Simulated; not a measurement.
Starting structure of a cell relaxation (symmetry kept):

```cif
data_structure
_symmetry_space_group_name_H-M 'P6_3/mmc'
_symmetry_Int_Tables_number 194
_cell_length_a 4.3140
_cell_length_b 4.3140
_cell_length_c 5.5120
_cell_angle_alpha 90.000
_cell_angle_beta 90.000
_cell_angle_gamma 120.000
_cell_volume 88.84
loop_
_atom_site_label
_atom_site_type_symbol
_atom_site_symmetry_multiplicity
_atom_site_Wyckoff_symbol
_atom_site_fract_x
_atom_site_fract_y
_atom_site_fract_z
_atom_site_occupancy
Sn1 Sn 2 c 0.33333 0.66667 0.25000 1
Au1 Au 2 a 0.00000 0.00000 0.00000 1
```

Theory: DFT PBE, scalar-relativistic, plane waves, PAW.

Cutoff 420 eV; k points 12×12×8 on the computed 4-atom cell (Γ-centred); Gaussian smearing, width 0.10 eV; no spin polarisation.

**Question.** What does it relax to?

**Answer.** The volume goes up by 1.71 Å³/atom to 23.92 Å³/atom, and the energy falls by 32.9 meV/atom. Final structure:
```
CELL_PARAMETERS angstrom
4.41421 0.00000 0.00000
-2.20710 3.82282 0.00000
0.00000 0.00000 5.66981
ATOMIC_POSITIONS crystal
Sn 0.33333 0.66667 0.25000
Sn 0.66667 0.33333 0.75000
Au 0.00000 0.00000 0.00000
Au 0.00000 0.00000 0.50000
```

Spin–orbit coupling is left out, which can shift energies with elements as heavy as these.

Run time: a run of the PBE cell relaxation behind this (4 atoms in its input) took 21 s on 2 threads of Intel Xeon 6975P-C (Granite Rapids), with a peak memory of 0.63 GiB. The command was `dft run input.yaml --threads 2 --pin off --max-ram 7168MiB --backend cpu --events-out ev --progress --plain --runs-dir out`. The host was shared, so the time is rough. The program was a development build.
